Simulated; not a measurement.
# LaCo2As2 (I4/mmm): equation of state

One table from this session's results is given with a row withheld; the runs are named, their logs left out.

Computed with an electronic-structure code (DFT PBE, scalar-relativistic, plane waves, PAW, unless a step's input says otherwise).

Spin polarisation is switched off on purpose; where the compound carries moments, volume, stiffness and gap are then not the real material's.

## The system as given

It takes space group I4/mmm (No. 139, tetragonal). The conventional cell has a = 3.875 Å, b = 3.875 Å, c = 11.753 Å, α = 90.00°, β = 90.00°, γ = 90.00°. La (site symmetry 4/mmm) is surrounded by 8 As at 3.20 Å and 8 Co at 3.52 Å. Co (site symmetry -4m2) is surrounded by 4 As at 2.33 Å. As (site symmetry 4mm) has 4 Co at 2.33 Å and 4 La at 3.20 Å as nearest neighbours.

As a file:

```
La Co As
1.0
    -1.93726    1.93726    5.87633
     1.93726   -1.93726    5.87633
     1.93726    1.93726   -5.87633
La Co As
1 2 2
Direct
  0.00000 0.00000 0.00000
  0.75000 0.25000 0.50000
  0.25000 0.75000 0.50000
  0.35944 0.35944 0.00000
  0.64056 0.64056 0.00000
```

An earlier run at PBE left this cell at 17.643 Å³/atom and 0.00 GPa (14×14×14 mesh).

Volume factors to run: 0.980, 1.020, 0.960, 1.040.

The first run:

File input.yaml:

```yaml
crystal:
  lattice:
    - [-1.9242546428, 1.9242546428, 5.8368918889]
    - [1.9242546428, -1.9242546428, 5.8368918889]
    - [1.9242546428, 1.9242546428, -5.8368918889]
  atoms:
    - { symbol: La, position: [0.0, 0.0, 0.0] }
    - { symbol: Co, position: [0.75, 0.25, 0.5] }
    - { symbol: Co, position: [0.25, 0.75, 0.5] }
    - { symbol: As, position: [0.3594381144, 0.3594381144, 0.0] }
    - { symbol: As, position: [0.6405618856, 0.6405618856, 0.0] }
basis:
  ecutwfc: 420
  ecutrho_ratio: 4
kpoints:
  mp_grid: { grid: [14, 14, 14] }
hamiltonian:
  xc: pbe
scf:
  occupations: { method: gaussian, width: 0.05 }
output:
  forces: true
  stress: true
  eigenvalues: true
relax:
  f_tol: 0.01
  max_steps: 40
  cell: { stress_tol: 0.1, fix: [volume] }
```

Run with:

```sh
$ dft run input.yaml --threads 1 --pin off --max-ram 2560MiB --backend cpu --events-out ev --progress --plain --runs-dir out
```

Among the steps run: At 0.980 of the relaxed volume; At 1.020 of the relaxed volume; Volume × 0.960; Scaling the volume by 1.040.

One of the session's tables, all rows but one given; the rest of the session is left out.

It belongs to the step «Energy and pressure against volume». 

```
volume (Å³/atom)  energy (meV/atom)  pressure (GPa)
          16.937               9.48            4.43
          17.290               2.30            2.13
          17.643               0.00            0.00
          17.996                  ?               ?
          18.349               8.27           -3.68
```

Estimate the missing values for volume (Å³/atom) = 17.996.

Worked estimate for «energy (meV/atom)». A straight line through the neighbours (17.643, 0.00) and (18.349, 8.27) gives 0.00 + (8.27 − 0.00) × (17.996 − 17.643) / (18.349 − 17.643) = 4.13; a parabola fitted to 3 rows on both sides gives 1.99.

The run gave: energy (meV/atom): 2.11; pressure (GPa): -1.91. In «energy (meV/atom)» the line misses by +2.02 and the parabola by -0.12.

Timing: 5 of the runs behind this (inputs of 5 atoms) needed 4.1 to 5.1 min of wall time each (median 4.4 min), on one thread of Arm Neoverse V2. The hosts were shared with other jobs. The program was a development build.
